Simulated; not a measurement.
Cd$_{2}$TeSe: what symmetry allows forces and stress to be

```yaml
crystal:
  lattice:
    - [4.69425, 0.02349, 0.00000]
    - [0.02349, 4.69425, 0.00000]
    - [0.00000, 0.00000, 6.69463]
  atoms:
    - { symbol: Cd, position: [0.50000, 0.00000, 0.80122] }
    - { symbol: Cd, position: [0.00000, 0.50000, 0.19878] }
    - { symbol: Te, position: [0.00000, 0.00000, 0.50000] }
    - { symbol: Se, position: [0.50000, 0.50000, 0.00000] }
```

Computed with DFT PBE, scalar-relativistic, plane waves, PAW.

Plane waves to 420 eV, a k mesh through Γ of 8×8×6 on the computed 4-atom cell and Gaussian smearing (0.05 eV); no spin polarisation.

This distorted cell has space group C222, with 4 operations.

Q: Without a calculation: in which directions can each atom feel a force?

A: A force must be left unchanged by every operation that keeps its atom in place, so it lies in the space that those operations leave fixed. Atoms that the group maps onto each other feel forces of one size.
```
atom site symmetry operations at the site equivalent to atom allowed force (Cartesian)
 Cd1            ..2                       2                   1   along (0.00, 0.00, 1.00)
 Cd2            ..2                       2                   1   along (0.00, 0.00, 1.00)
 Te3            222                       4                   3                       none
 Se4            222                       4                   4                       none
```

That leaves 1 independent force component of 12. A relaxation in this cell that keeps the symmetry moves the atoms in these directions alone.

Q: And the stress tensor?

A: It must be invariant under the point group, which leaves 3 independent components: yz, xz vanish; xx = yy.

Q: Do the computed values obey this?

A: Yes. Forces (eV/Å):
```
Cd1  0.000  0.000 -1.134
Cd2  0.000  0.000  1.134
Te3  0.000  0.000  0.000
Se4  0.000  0.000  0.000
```

Stress (GPa, compression positive, xx yy zz yz xz xy): -2.62 -2.62 -3.95 0.00 0.00 -0.09. The program imposes the same operations on density, forces and stress, so this confirms the analysis and is no independent test of the calculation.

The PBE single point behind this (4 atoms in its input) took 75 s (wall time) on one thread (processor not recorded). Launch command: `dft run input.yaml --threads 1 --pin off --max-ram 1331MiB --backend cpu --events-out ev --progress --plain --runs-dir out`. The program was a development build.
